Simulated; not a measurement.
Crystal: NiO2.

```
Ni O
1.0
     2.79878    0.00000    0.00000
    -1.39939    2.42382    0.00000
     0.00000    0.00000    4.61827
Ni O
1 2
Direct
  0.00000 0.00000 0.50000
  0.33333 0.66667 0.29396
  0.66667 0.33333 0.70604
```

The cell comes from a database or a generator and needn't be the stable form of this composition.

Alike in all runs: program unnamed; functional PBE; potentials or basis built-in PAW; cutoff 420 eV (not typed: the program's choice for these potentials); k mesh 9 × 9 × 5; occupations fermi-dirac, width 0.05 eV.

**Question.** Only the start or the spin constraint differs. Which run ends lowest in energy?
A. collinear spin, ferromagnetic start of up to 0.2 μB; fixed moment 0.2
B. collinear spin, ferromagnetic start of up to 1 μB; fixed moment 1
C. collinear spin, ferromagnetic start of up to 0.8 μB; fixed moment 0.8
D. collinear spin, ferromagnetic start of up to 0.5 μB; fixed moment 0.5
E. collinear spin, ferromagnetic start of up to 1.2 μB; fixed moment 1.2
F. collinear spin, program default start; fixed moment 0

**Answer.** F.

```csv
start,free energy over the lowest (meV/atom),net moment (μB),site or absolute moments (μB),gap
"collinear spin, ferromagnetic start of up to 1.5 μB; fixed moment 1.5",335.7,1.50,Ni +0.85; O +0.28,-
"collinear spin, ferromagnetic start of up to 0.5 μB; fixed moment 0.5",101.7,0.50,Ni +0.30; O +0.08,-
"collinear spin, ferromagnetic start of up to 1.2 μB; fixed moment 1.2",266.4,1.20,Ni +0.69; O +0.22,-
"collinear spin, program default start; fixed moment 0",0.0,0.00,-,-
"collinear spin, ferromagnetic start of up to 0.8 μB; fixed moment 0.8",172.0,0.80,Ni +0.47; O +0.14,-
"collinear spin, ferromagnetic start of up to 1 μB; fixed moment 1",219.4,1.00,Ni +0.58; O +0.18,-
"collinear spin, ferromagnetic start of up to 0.2 μB; fixed moment 0.2",36.1,0.20,Ni +0.12; O +0.03,-
"collinear spin, ferromagnetic start of up to 2 μB; fixed moment 2",447.4,2.00,Ni +1.11; O +0.38,-
```

All polarised runs hold their moment fixed, so the table maps the energy against it. A still lower state may exist.

Caveats: the total moment is fixed, so each spin has its own Fermi level; a cell with one magnetic atom can't hold antiferromagnetic order, which such compounds often take (some runs).

Time and hardware: 8 timed runs behind this (PBE single point; inputs of 3 atoms) needed 1.1 to 2.5 s of wall time each (median 2.2 s), on 2 threads of Intel Xeon 6975P-C (Granite Rapids). Launch command: `dft run input.yaml --threads 2 --pin off --max-ram 5632MiB --backend cpu --events-out ev --progress --plain --runs-dir out`. The hosts were shared, and the program was a development build.
